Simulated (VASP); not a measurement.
# FeNi (P4/mmm) in VASP: electric field gradients with PBE

Aim: the electric field gradients of FeNi with PBE.

Everything below comes from runs of VASP 6.6.1. Logs are shortened: lines on timing, memory, paths and dates and some standing lists are left out, and cuts for length are marked.

## 1. The cell of the first run

The structure is tetragonal, space group P4/mmm (No. 123). Conventional cell: a = 2.575 Å, b = 2.575 Å, c = 3.641 Å, α = 90.00°, β = 90.00°, γ = 90.00°. Fe (site symmetry 4/mmm) has 8 Ni at 2.57 Å and 4 Fe at 2.57 Å as nearest neighbours. Around Ni (site symmetry 4/mmm) lie 8 Fe at 2.57 Å and 4 Ni at 2.57 Å.

## 2. Electric field gradients, PBE, collinear spin, typed start (volume scaled by 1.05, PAW files)

INCAR

```
  PREC = Accurate
  ENCUT = 520
  EDIFF = 1E-8
  ISMEAR = -1
  SIGMA = 0.05
  LREAL = F
  LASPH = T
  NELM = 150
  ALGO = Fast
  ISIF = 2
  LWAVE = F
  LCHARG = F
  ISPIN = 2
  MAGMOM = 3 1.5
  LORBIT = 11
  LMAXMIX = 4
  GGA = PE
  LEFG = T
  NBANDS = 20
```

KPOINTS

```
Automatic mesh
0
Gamma
  16 16 11
```

POSCAR

```
FeNi
1.0
    2.5745319718      0.0000000000      0.0000000000
    0.0000000000      2.5745319718      0.0000000000
    0.0000000000      0.0000000000      3.6407317501
Fe Ni
1 1
Direct
    0.0000000000      0.0000000000      0.0000000000
    0.5000000000      0.5000000000      0.5000000000
```

Potentials or basis: VASP PAW PBE potentials, release 64 (Fe, Ni).

Started as:

```bash
$ cat potpaw_PBE.64/Fe/POTCAR potpaw_PBE.64/Ni/POTCAR > POTCAR
$ mpirun -np 1 vasp_std > vasp.out
```

OUTCAR:

```text
PREC = Accurate
   ENCUT = 520
   EDIFF = 1E-8
   ISMEAR = -1
   LREAL = F
   LASPH = T
   NELM = 150
   ISIF = 2
   ISPIN = 2
   LORBIT = 11
   GGA = PE

 ion  position               nearest neighbor table
   1  0.000  0.000  0.000-   2 2.57   2 2.57   2 2.57   2 2.57   2 2.57   2 2.57   2 2.57   2 2.57

   2  0.500  0.500  0.500-   1 2.57   1 2.57   1 2.57   1 2.57   1 2.57   1 2.57   1 2.57   1 2.57

  LATTYP: Found a simple tetragonal cell.
 ALAT       =     2.5745319718
 C/A-ratio  =     1.4141334386

  Lattice vectors:

 A1 = (   2.5745319718,   0.0000000000,   0.0000000000)
 A2 = (   0.0000000000,   2.5745319718,   0.0000000000)
 A3 = (   0.0000000000,   0.0000000000,   3.6407317501)

Analysis of symmetry for initial positions (statically):
=====================================================================
 Subroutine PRICEL returns:
 Original cell was already a primitive cell.

 Routine SETGRP: Setting up the symmetry group for a
 simple tetragonal supercell.

 Subroutine GETGRP returns: Found 16 space group operations
 (whereof 16 operations were pure point group operations)
 out of a pool of 16 trial point group operations.

The static configuration has the point symmetry D_4h.

Analysis of symmetry for dynamics (positions and initial velocities):
=====================================================================
 Subroutine PRICEL returns:
 Original cell was already a primitive cell.

 Routine SETGRP: Setting up the symmetry group for a
 simple tetragonal supercell.

 Subroutine GETGRP returns: Found 16 space group operations
 (whereof 16 operations were pure point group operations)
 out of a pool of 16 trial point group operations.

The dynamic configuration has the point symmetry D_4h.

Analysis of structural, dynamic, and magnetic symmetry:
=====================================================================
 Subroutine PRICEL returns:
 Original cell was already a primitive cell.

 Routine SETGRP: Setting up the symmetry group for a
 simple tetragonal supercell.

[... 166 lines left out ...]
      2       2.0544      1.00000
      3       2.6704      1.00000
      4       4.3328      1.00000
      5       4.3328      1.00000
      6       4.3765      1.00000
[... 541 lines left out ...]
     19      32.8278      0.00000
     20      33.0397      0.00000

 [... further k-points ...]

 spin component 2

 k-point     1 :       0.0000    0.0000    0.0000
  band No.  band energies     occupation
      1      -1.5329      1.00000
      2       3.2574      1.00000
      3       3.9077      1.00000
      4       5.6177      1.00000
      5       5.6177      1.00000
      6       6.0534      1.00000
[... 541 lines left out ...]
     19      32.8478      0.00000
     20      33.0270      0.00000

 [... further k-points ...]

------------------------ aborting loop because EDIFF is reached ----------------------------------------

  FORCE on cell =-STRESS in cart. coord.  units (eV):
  Direction    XX          YY          ZZ          XY          YZ          ZX
  --------------------------------------------------------------------------------------
  -------------------------------------------------------------------------------------
  Total       -1.5597970     -1.5597970     -1.4938503     -0.0000000      0.0000000     -0.0000000
  in kB     -103.5603278   -103.5603278    -99.1818935     -0.0000000      0.0000000     -0.0000000
  external PRESSURE =    -102.1008497 kB  Pullay stress =       0.0000000 kB

 VOLUME and BASIS-vectors are now :
 -----------------------------------------------------------------------------
  energy-cutoff  :      520.00
  volume of cell :       24.13
      direct lattice vectors                 reciprocal lattice vectors
     2.574531972  0.000000000  0.000000000     0.388420113  0.000000000  0.000000000
     0.000000000  2.574531972  0.000000000     0.000000000  0.388420113  0.000000000
     0.000000000  0.000000000  3.640731750     0.000000000  0.000000000  0.274670058

 POSITION                                       TOTAL-FORCE (eV/Angst)
 -----------------------------------------------------------------------------------
      0.00000      0.00000      0.00000         0.000000      0.000000      0.000000
      1.28727      1.28727      1.82037         0.000000      0.000000      0.000000
 -----------------------------------------------------------------------------------
    total drift:                               -0.000000      0.000000      0.000000

  FREE ENERGIE OF THE ION-ELECTRON SYSTEM (eV)
  ---------------------------------------------------
  free  energy   TOTEN  =       -13.7967340607 eV

  energy  without entropy=      -13.7858669326  energy(sigma->0) =      -13.79130050

 Electric field gradients (V/A^2)
---------------------------------------------------------------------
 ion       V_xx      V_yy      V_zz      V_xy      V_xz      V_yz
---------------------------------------------------------------------
   1     -15.415   -15.415    30.829     0.000    -0.000     0.000
   2       3.050     3.050    -6.101    -0.000    -0.000    -0.000
---------------------------------------------------------------------

 Electric field gradients after diagonalization (V/A^2)
 (convention: |V_zz| > |V_xx| > |V_yy|)
----------------------------------------------------------------------
 ion       V_xx      V_yy      V_zz     asymmetry (V_yy - V_xx)/ V_zz
----------------------------------------------------------------------
   1     -15.415   -15.415    30.829       0.000
   2       3.050     3.050    -6.101       0.000
----------------------------------------------------------------------

           NMR quadrupolar parameters

 Cq : quadrupolar parameter    Cq=e*Q*V_zz/h
 eta: asymmetry parameters     (V_yy - V_xx)/ V_zz
 Q  : nuclear electric quadrupole moment in mb (millibarn)
----------------------------------------------------------------------
 ion       Cq(MHz)       eta       Q (mb)
----------------------------------------------------------------------
   1       0.075       0.000       1.000
   2      -0.015       0.000       1.000
----------------------------------------------------------------------

 total charge

# of ion       s       p       d       tot
------------------------------------------
    1        0.448   0.451   6.136   7.035
    2        0.487   0.471   8.289   9.247
--------------------------------------------------
tot          0.934   0.922  14.425  16.281

 magnetization (x)

# of ion       s       p       d       tot
------------------------------------------
    1        0.002  -0.023   2.759   2.738
    2       -0.028  -0.064   0.735   0.642
--------------------------------------------------
tot         -0.027  -0.087   3.494   3.380
```

stdout:

```text
POSCAR found type information on POSCAR FeNi
 POSCAR found :  2 types and       2 ions
 scaLAPACK will be used
 LDA part: xc-table for (Slater+PW92), standard interpolation
 POSCAR, INCAR and KPOINTS ok, starting setup
 FFT: planning ... GRIDC
 FFT: planning ... GRID_SOFT
[... 27 lines left out ...]
WARNING in EDDRMM: call to ZHEGV failed, returncode =   6  3     17
WARNING in EDDRMM: call to ZHEGV failed, returncode =   8  4     18
WARNING in EDDRMM: call to ZHEGV failed, returncode =   8  4     18
WARNING in EDDRMM: call to ZHEGV failed, returncode =   8  4     18
WARNING in EDDRMM: call to ZHEGV failed, returncode =   8  4     18
 num prob  num prob  num prob  num prob  num prob  num prob  num prob  num prob  num prob  num prob WARNING in EDDRMM: call to ZHEGV failed, returncode =   8  4     19
 num prob  num prob  num prob  num prob  num prob RMM:  20    -0.137967340607E+02   -0.44938E-08   -0.25224E-09 15307   0.406E-04
ion   1

ion   2
```

It took 3 min on 1 thread of AMD EPYC 9R45 (Zen 5), shared host; peak memory 0.27 GiB.

What came out:

```
Free energy                                           : -13.7967 eV
Pressure                                              : -10.2 GPa
Band gap on the k mesh                                : none (metal or under the smearing width)
Net moment                                            : 3.35 μB per cell
Site moments                                          : Fe +2.74; Ni +0.64 μB
Valence electrons inside the program's atomic spheres : Fe 7.04; Ni 9.25
```

Stress tensor (GPa, compression positive):
```
-10.36   0.00   0.00
  0.00 -10.36   0.00
  0.00   0.00  -9.92
```

Electric field gradients, principal values (V/Å²):
```csv
atom,Vxx,Vyy,Vzz
1 Fe,-15.415,-15.415,30.829
2 Ni,3.050,3.050,-6.101
```
